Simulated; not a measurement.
Input and command of a plane-wave DFT calculation:

```yaml
crystal:
  lattice:
    - [2.03, -3.33, 0.0]
    - [2.03, 3.33, 0.0]
    - [0.0, 0.0, 7.99]
  atoms:
    - { symbol: Cu, position: [0.54, 0.46, 0.25], spin: 2.5 }
    - { symbol: Cu, position: [0.46, 0.54, 0.75], spin: 2.5 }
    - { symbol: Ag, position: [0.0, 0.0, 0.0] }
    - { symbol: Ag, position: [0.0, 0.0, 0.5] }
    - { symbol: S, position: [0.2, 0.8, 0.25] }
    - { symbol: S, position: [0.8, 0.2, 0.75] }
basis:
  ecutwfc: 420
kpoints:
  mp_grid: { grid: [10, 10, 6] }
hamiltonian:
  xc: pbe
scf:
  occupations: { method: gaussian, width: 0.02 }
output:
  forces: true
  stress: true
  eigenvalues: true
  populations: true
magnetization:
  spin_polarized: true
```

```bash
dft run input.yaml --threads 1 --pin off --max-ram 2560MiB --backend cpu --events-out ev --progress --plain --runs-dir out
```

Processor: Intel(R) Xeon(R) Platinum 8259CL CPU @ 2.50GHz (Skylake/Cascade Lake), 1 thread, on a host shared with other jobs.

Question: Estimate time, memory and problem size.

Answer: About 2.5 min on 1 thread of Intel(R) Xeon(R) Platinum 8259CL CPU @ 2.50GHz (Skylake/Cascade Lake), on a shared host, peak memory 1.1 GiB. It solves 56 bands at 124 k points (the mesh reduced by the symmetry that the task leaves, which can be less than the crystal's) with about 2115 plane waves, in 16 SCF iterations.
